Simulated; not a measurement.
TlBr:

```
Tl Br
1.0
     3.98000    0.00000    0.00000
     0.00000    3.98000    0.00000
     0.00000    0.00000    3.98000
Tl Br
1 1
Direct
  0.00000 0.00000 0.00000
  0.50000 0.50000 0.50000
```

Base run:

| Item | Value |
| --- | --- |
| Program | unnamed code |
| Functional | BLYP |
| Potentials or basis | all-electron LAPW, scalar-relativistic |
| Cutoff | 136 eV (chosen from the basis error) |
| Basis error allowed | 0.001 eV/atom |
| k mesh | 7 × 7 × 7 |
| Occupations | fermi-dirac, width 0.05 eV |
| Spin | no spin polarisation |

Its results: pressure 3.5 GPa.

Problem. The run is repeated on the same cell with these changes: functional from BLYP to LDA. What comes out?

Solution. Pressure -2.7 GPa.

LDA binds more tightly than BLYP, so the same cell stands under less pressure.

Time and hardware: of two timed runs behind this (inputs of 2 atoms), the shorter took 9.8 s of wall time and the longer 10 s, on one thread of Arm Neoverse V1. The hosts were shared, and the program was a development build.
